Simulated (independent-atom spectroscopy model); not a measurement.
## Electron backscattering and penetration of BaAl₂Si₂O₈

Material: BaAl₂Si₂O₈, density 3.165 g/cm³ (from a DFT-relaxed cell). Simulated by single-scattering Monte Carlo in a thick homogeneous target (6000 tracks per energy, so values carry statistical noise): Dirac partial-wave elastic cross sections of free atoms and continuous slowing down by the Joy-Luo formula, without straggling or secondary electrons. Tracks are followed down to 3 % of the beam energy or 100 eV, whichever is larger.

Beam tilt 45° from the normal.

```
beam (keV)  backscatter coefficient  mean exit energy / beam energy  depth holding 99 % of tracks (nm)  median deposition depth (nm)  radius holding 90 % of exits (nm)
        25                     0.35                            0.70                               3900                          1200                               2600
        30                     0.35                            0.71                               5300                          1600                               3400
        50                     0.36                            0.72                              13000                          3800                               8200
```

Run: 3.0 s of CPU time on 1 thread of Intel(R) Xeon(R) Processor @ 2.60GHz (shared host), peak memory 0.87 GiB.
